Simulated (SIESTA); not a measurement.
Runs of SIESTA 5.4.2 on TiO2 (Anatase). It takes space group I4_1/amd (No. 141, tetragonal). The conventional cell has a = 3.784 Å, b = 3.784 Å, c = 9.515 Å, α = 90.00°, β = 90.00°, γ = 90.00°. Around Ti (site symmetry -4m2) lie 6 O at 1.93 to 1.98 Å. Around O (site symmetry 2mm) lie 3 Ti at 1.93 to 1.98 Å. 

```csv
level,potentials or basis,energy shift,gap on the mesh (eV),pressure (GPa),largest force (eV/Å)
PBEJsJrLO,"PseudoDojo 0.4 standard (PBE files), DZP (energy shift 0.002 Ry)",0.002 Ry,1.92,4.4,0.12
PBE,"PseudoDojo 0.4 standard (PBE files), DZDP (energy shift 0.005 Ry)",0.005 Ry,2.00,7.3,0.23
PBE,"PseudoDojo 0.4 standard (PBE files), DZ (energy shift 0.05 Ry)",0.05 Ry,2.18,-50.3,0.88
PW91,"PseudoDojo 0.4 standard (PBE files), DZP (energy shift 0.002 Ry)",0.002 Ry,1.93,7.7,0.18
OLYP,"PseudoDojo 0.4 standard (PBE files), DZP (energy shift 0.002 Ry)",0.002 Ry,1.97,8.4,0.08
PBEGcGxHEG,"PseudoDojo 0.4 standard (PBE files), DZP (energy shift 0.002 Ry)",0.002 Ry,1.90,0.2,(b)
B86bPBE,"PseudoDojo 0.4 standard (PBE files), DZP (energy shift 0.002 Ry)",0.002 Ry,1.94,9.2,0.20
PBE,"PseudoDojo 0.4 standard (PBE files), SZP (energy shift 0.002 Ry)",0.002 Ry,1.78,(a),0.20
```

Alike in all rows: task band structure; no spin polarisation; cell as given; k mesh 7 × 7 × 7; smearing fermi-dirac 0.05 eV; grid cutoff 800 Ry.

Task: Fill in the values left out.

Result: (a) 9.1; (b) 0.06.

Caveats: the basis of atomic orbitals isn't converged, which shifts pressures, moduli and gaps; semicore shells carry a single zeta, which can move pressures by several GPa and volumes by a few percent (some runs); the potentials were made for another functional, which shifts forces and pressure (some runs); the basis has no polarisation orbitals (some runs); the pressure on the cell as given is tens of GPa (some runs).

Wall time of the runs with 6 atoms in the input: PBEGcGxHEG band structure, 1.9 min; PBE band structure (3 runs), 17 s to 2 min each; PBEJsJrLO band structure, 2.4 min; PW91 band structure, 2.4 min; B86bPBE band structure, 2.4 min; OLYP band structure, 2.9 min. They ran on one thread of various Arm Neoverse and Intel Xeon processors. Launch command of the longest: `siesta TiO2.fdf > TiO2.out 2>&1`. This isn't a like-for-like benchmark. The hosts were shared, so the times are rough.
